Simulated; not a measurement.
## YSi$_{2}$Rh$_{2}$ (I4/mmm)

These are results of DFT PBE, scalar-relativistic, plane waves, PAW, not measurements.

Plane waves to 420 eV, a k mesh through Γ of 12×12×12 on the computed 5-atom cell and Gaussian smearing (0.10 eV); no spin polarisation.

The structure is relaxed at this level of theory with its symmetry kept. Whether it is the stable form of this composition wasn't checked.

Symmetry: I4/mmm, No. 139, tetragonal system. The conventional cell has a = 4.058 Å, b = 4.058 Å, c = 10.005 Å, α = 90.00°, β = 90.00°, γ = 90.00°. Around Y (site symmetry 4/mmm) lie 8 Si at 3.12 Å and 8 Rh at 3.22 Å. Around Si (site symmetry 4mm) lie 4 Rh at 2.40 Å and 1 Si at 2.44 Å. Rh (site symmetry -4m2) is surrounded by 4 Si at 2.40 Å.

* Volume per atom: 111.2 bohr³
* Formation energy from the elements' standard states (uncorrected): -1.127 eV/atom
* Kohn–Sham band gap: none (metal)
* Density of states at the Fermi level: 2.38 states/eV per cell
* Löwdin character within 0.5 eV of the Fermi level: Rh 4d 41 %, Y 4d 28 %, Si 3p 22 %, unprojected 4 %
* Bader charges (e): Y (1 in the cell) 1.69, Si (2 in the cell) 0.14, Rh (2 in the cell) -0.99

Cost: 1 run of about 2.5 core-minutes, on Arm Neoverse V1 (shared hosts).